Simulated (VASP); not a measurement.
Runs of VASP 6.6.1 on Al2O3. All rows change the cell; the cell of one of them follows. It takes space group R3m (No. 160, trigonal). Conventional cell: a = 2.762 Å, b = 2.762 Å, c = 15.916 Å, α = 90.00°, β = 90.00°, γ = 120.00°. Al (site symmetry 3m) has 6 O at 1.80 to 1.83 Å as nearest neighbours. Around Al (site symmetry 3m) lie 5 O at 1.59 to 1.80 Å. O (site symmetry 3m) has 3 Al at 1.59 Å as nearest neighbours. Around O (site symmetry 3m) lie 4 Al at 1.77 to 1.83 Å. O (site symmetry 3m) has 4 Al at 1.80 Å as nearest neighbours. Measurements of this composition are mostly on another form, of space group No. 167.

```tsv
cell	gap on the mesh (eV)	pressure (GPa)	largest force (eV/Å)
strain -0.080 along x and y, -0.080 along z, atoms carried along	6.56	91.4	0.90
strain -0.080 along x and y, -0.040 along z, atoms carried along	6.38	(d)	(c)
strain +0.080 along x and y, -0.080 along z, atoms carried along	(b)	-15.6	1.35
strain +0.080 along x and y, +0.000 along z, atoms carried along	(a)	-29.0	0.42
```

Alike in all rows: task single point; level LDA; potentials or basis VASP PAW LDA potentials, release 64 (Al, O); no spin polarisation; k mesh 9 × 9 × 9; cutoff (eV) 520; smearing gaussian 0.05 eV.

Task: Estimate the missing entries.

Result: (a) 2.68; (b) 3.04; (c) 1.21; (d) 71.7.

Caveats: so large a pressure means that the cell lies far from this level's equilibrium, or that cutoff or potentials fall short; an odd mesh through Γ misses points on the zone boundary, where band edges often lie; the cell as given lies far from equilibrium (some runs); forces of over 1 eV/Å show positions far from the minimum, so gaps and moduli don't describe the material at rest (some runs).

Run times: 4 timed runs behind this (LDA single point; inputs of 5 atoms) took 2.7 to 4.1 min of wall time each, on one MPI rank of Intel Xeon Platinum 8488C (Sapphire Rapids). Launch command: `mpirun -np 1 vasp_std > vasp.out`. The hosts were shared with other jobs.
